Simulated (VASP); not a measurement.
Runs of VASP 6.6.1 on YSb. Symmetry: Fm-3m, No. 225, cubic system. Conventional cell: a = 6.190 Å, b = 6.190 Å, c = 6.190 Å, α = 90.00°, β = 90.00°, γ = 90.00°. Sb (site symmetry m-3m) is surrounded by 6 Y at 3.10 Å. Y (site symmetry m-3m) has 6 Sb at 3.10 Å as nearest neighbours. 

| task | level | spin | cell | k mesh | cutoff (eV) | grid for exact exchange (PRECFOCK) | exchange at q = 0 | mesh quality | pressure (GPa) |
| --- | --- | --- | --- | --- | --- | --- | --- | --- | --- |
| relaxation of cell and atoms | B3LYP | off | relaxed | 4 × 4 × 4 | 600 | Fast | truncated | coarse | 0.0 |
| band structure | rSCAN | off | as given | 8 × 8 × 8 | 520 | - | - | not flagged | (a) |
| band structure | SCAN0 | off | as given | 4 × 4 × 4 | 520 | Fast | truncated | coarse | -0.9 |
| band structure | SCAN | SOC, no magnetisation | as given | 6 × 6 × 6 | 520 | - | - | not flagged | 0.0 |
| band structure | r2SCAN | SOC, no magnetisation | as given | 6 × 6 × 6 | 520 | - | - | not flagged | 0.7 |
| band structure | SCAN | off | as given | 8 × 8 × 8 | 520 | - | - | not flagged | 0.0 |
| band structure | r2SCAN | off | as given | 8 × 8 × 8 | 520 | - | - | not flagged | 0.7 |

Alike in all rows: potentials or basis VASP PAW PBE potentials, release 64 (Sb, Y_sv); smearing fermi-dirac 0.05 eV.

Estimate the missing entries.

(a) 0.5.

Caveats: some runs use coarse meshes; the PAW data sets were made with another functional, which shifts forces and pressure a little.

Runs at the PBE level aren't shown here.

Wall-clock times with 2 atoms in the input: rSCAN band structure, 2.5 min; r2SCAN band structure, 4.3 min; SCAN band structure, 5.4 min; B3LYP cell relaxation, 19 min; SCAN band structure with spin-orbit coupling, 21 min; r2SCAN band structure with spin-orbit coupling, 23 min; SCAN0 band structure, 25 min. They ran on one MPI rank of Intel Xeon 6975P-C (Granite Rapids) or Intel Xeon Platinum 8375C (Ice Lake). Each time covers all that its run computed. The hosts were shared with other jobs.
